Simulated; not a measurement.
Theory: DFT PBE, scalar-relativistic, plane waves, PAW. Settings: cutoff 420 eV, Γ-centred meshes spaced at most about 0.3 Å⁻¹, and about 0.25 Å⁻¹ or finer for metals (2π included), Gaussian smearing. No spin polarisation.

These are static total energies at zero pressure.

Question: Which of these relaxed structures of Mo3Os is the lowest in energy?
A.

```
CELL_PARAMETERS angstrom
-1.97388 1.97388 3.98423
1.97388 -1.97388 3.98423
1.97388 1.97388 -3.98423
ATOMIC_POSITIONS crystal
Mo 0.50000 0.50000 0.00000
Mo 0.25000 0.75000 0.50000
Mo 0.75000 0.25000 0.50000
Os 0.00000 0.00000 0.00000
```

B.

```
CELL_PARAMETERS angstrom
2.73356 0.00000 0.00000
0.00000 2.73356 0.00000
0.00000 0.00000 8.39445
ATOMIC_POSITIONS crystal
Mo 0.00000 0.00000 0.50000
Mo 0.50000 0.50000 0.22948
Mo 0.50000 0.50000 0.77052
Os 0.00000 0.00000 0.00000
```

Answer: B. The other, A, lies 57 meV/atom higher. Forms: B P4/mmm; A TiAl3 (D0_22) type, I4/mmm. Counting all near atoms (those within 1.25 times the shortest distance at each site): B has Mo 12, Os 12; A has Mo 12, Os 12. Both come from invented guesses. The lowest form computed isn't among them: it has the A15 type, space group Pm-3n (No. 223), 15.5 Å³/atom, is reached from a cell as deposited in COD and lies 165 meV/atom below the best shown. Even the lowest of the cells shown lies +0.17 eV/atom against the elements.

These runs have no spin–orbit coupling, which can matter for Os. Cells relaxed within their symmetry can be saddle points. Some structure types and database cells were kept out of the candidates from the start, so a known form may be missing.
